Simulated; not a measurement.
**Calculated quadrupolar parameters for Te4Mo3**

The cell is a computed structure from the Materials Project (it need not be an observed phase), taken as it stands.

Space group R-3:H (No. 148); a = 10.3584, c = 11.9471 Å, γ = 120.00°.

```csv
site,Wyckoff,site symmetry,x,y,z
Te1,6c,3.,0.0000,0.0000,0.2841
Te3,18f,1,0.3038,0.3418,0.5798
Mo,18f,1,0.5248,0.3471,0.4282
```

One atom of each set is listed; the run and its k-mesh use a cell of 14 atoms with edges of 7.19, 7.19, 7.19 Å.

Method: Kohn–Sham DFT, PBE, plane waves and PAW (field gradients read without the response of the frozen cores, which leaves them typically 4 to 6 % off), scalar-relativistic, 420 eV cutoff, Γ-centred 5×5×5 k-points, Fermi–Dirac smearing 0.05 eV.

V_zz is the principal component of the electric field gradient with the largest magnitude, η = (V_xx − V_yy)/V_zz and C_Q = eQV_zz/h. ν_Q = 3|C_Q|/[2I(2I − 1)].

⁹⁵Mo: I = 5/2, Q = -22.00 mb. Nuclear quadrupole moments: year-2017 set (Pyykkö).

(1) Which values are expected at the nuclei?

## Answers

(1) 

```json
{"site": "Mo", "atoms": "6", "first shell": "4 Mo at 2.68–2.74 Å, 5 Te at 2.74–2.90 Å", "C_Q (MHz)": "-1.37", "η": "0.33", "ν_Q (MHz)": "0.206"}
```

Te has no stable isotope with a ground-state quadrupole moment in the table, so these sites are left out.

With no gap above 0.1 eV, as in a metal, the gradients converge slowly in k; expect changes of a tenth or more on a denser mesh. Without spin–orbit coupling the gradients at and beside Te can be off by some per cent, at some sites by more.

Time and hardware: the run behind this (14 atoms in its input) took 49 s of wall time on one thread of AMD EPYC 9R14 (Zen 4), with a peak memory of 1.1 GiB. The command was `dft run input.yaml --threads 1 --pin off --max-ram 3072MiB --backend cpu --events-out ev --progress --plain --runs-dir out`. The host was shared, so the time is rough. The program was a development build.
